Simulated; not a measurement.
**Energies and gaps of 2 cells of AlGaN2**

2 cells of AlGaN2 were relaxed with r2SCAN in a PAW code. No spin polarisation and no zero-point or thermal motion.

- database P-4m2 (4 atoms): the symmetry is P-4m2 (No. 115, tetragonal); conventional cell a = 3.138 Å, c = 4.423 Å, 10.89 Å³ an atom. Around Al lie 4 N at 1.89 Å; around Ga lie 4 N at 1.95 Å; around N lie 2 Al at 1.89 Å and 2 Ga at 1.95 Å.
- database P3m1 (4 atoms): the symmetry is P3m1 (No. 156, trigonal); a = 3.143 Å, c = 5.093 Å in the conventional setting, 10.90 Å³ an atom. Around Al lie 4 N at 1.89–1.90 Å; around Ga lie 4 N at 1.93–1.96 Å; around N lie 3 Al at 1.90 Å and 1 Ga at 1.96 Å; around N lie 1 Al at 1.89 Å and 3 Ga at 1.93 Å.

Energies are counted from the lowest cell, each relaxed with the functional named (k spacing about 0.3 1/Å); gaps are on the r2SCAN cells (d direct, i indirect).
```csv
structure,space group,volume (Å³/atom),"E, r2SCAN (meV/atom)","E, PBEsol (meV/atom)","E, LDA (meV/atom)","E, PBE (meV/atom)","gap, PBE (eV)","gap, r2SCAN (eV)","gap, HSE06 (eV)","gap, PBE0 (eV)"
database P-4m2 (4 atoms),P-4m2,10.89,8,8,8,6,2.85 d (Γ),3.37 d (Γ),4.16 d (Γ),4.87 d (Γ)
database P3m1 (4 atoms),P3m1,10.90,0,0,0,0,2.90 d (Γ),3.39 d (Γ),4.21 d (Γ),4.92 d (Γ)
```

Among these cells the lowest with r2SCAN is database P3m1 (4 atoms), 8 meV an atom below the next, database P-4m2 (4 atoms). Other structures, not computed here, could lie lower. PBEsol, LDA, PBE agree on the lowest cell.

Against database P3m1 (4 atoms) (HSE06 gap 4.21 eV): database P-4m2 (4 atoms) -0.05 eV at 0.0 % volume.

The meshes of the hybrids are coarse, so their gaps aren't converged to the digits shown.

Cost: 18 timed runs behind this (inputs of 4 atoms) took 3.8 to 59 s of wall time each (median 16 s), on 2 threads of Arm Neoverse V2. Of these: PBE band structure (2 runs), 3.8 to 5.5 s each; r2SCAN single point (2 runs), 6.4 to 9.3 s each; PBEsol relaxation (2 runs), 13 to 15 s each; LDA relaxation (2 runs), 12 to 17 s each; PBE0 single point (2 runs), 42 to 49 s each; HSE06 single point (2 runs), 43 to 51 s each. Each time covers all that its run computed. The hosts were shared, so the times are rough. The program was a development build.
